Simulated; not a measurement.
PbF4 (I4/mmm), tetragonal deformation path

Theory: DFT PBEsol, scalar-relativistic, plane waves, PAW. The runs took a 420 eV cutoff, a Γ-centred 10×10×10 mesh and Gaussian smearing (0.05 eV). Spin–orbit coupling is left out, which matters for the heavy elements here. No spin polarisation. Energies are free energies at this smearing, counted from the undisturbed cell; pressure is positive in compression.

The undisturbed cell (as given, not relaxed at this level; it stands at 3.6 GPa, and it needn't be the usual structure):

```
Pb F
1.0
    -2.12350    2.12350    4.01500
     2.12350   -2.12350    4.01500
     2.12350    2.12350   -4.01500
Pb F
1 4
Direct
  0.00000 0.00000 0.00000
  0.24500 0.24500 0.00000
  0.75500 0.75500 0.00000
  0.50000 0.00000 0.50000
  0.00000 0.50000 0.50000
```

The cell holds layers and no dispersion correction was added, so their binding is poorly described.

At fixed volume and fractional coordinates, lengths along (0.000, 0.000, 1.000) are scaled against those across it; ρ is that ratio over its starting value.

```
    ρ  ΔE (meV/atom) pressure (GPa) gap on the mesh (eV)
0.800          532.6            23.5                  3.58
0.850          261.1            15.2                  3.26
0.920           59.8             7.7                  2.87
0.960           11.8             5.1                  2.66
1.000            0.0             3.6                  2.14
1.050           26.1             2.8                  1.53
1.100              ?             3.2                     ?
1.200          295.8             6.8                  0.11
1.300              ?               ?                  0.00
```

Where the gap reads zero the k-mesh, chosen for the insulator, is on the coarse side.

(1) Give the withheld values.

Results:

(1) ΔE (meV/atom) at ρ = 1.100: 88.4; gap on the mesh (eV) at ρ = 1.100: 0.99; ΔE (meV/atom) at ρ = 1.300: 581.4; pressure (GPa) at ρ = 1.300: 14.1.

Cost: 9 runs of about 0.87 core-minutes in all, on Intel Xeon 6975P-C (Granite Rapids) (shared hosts).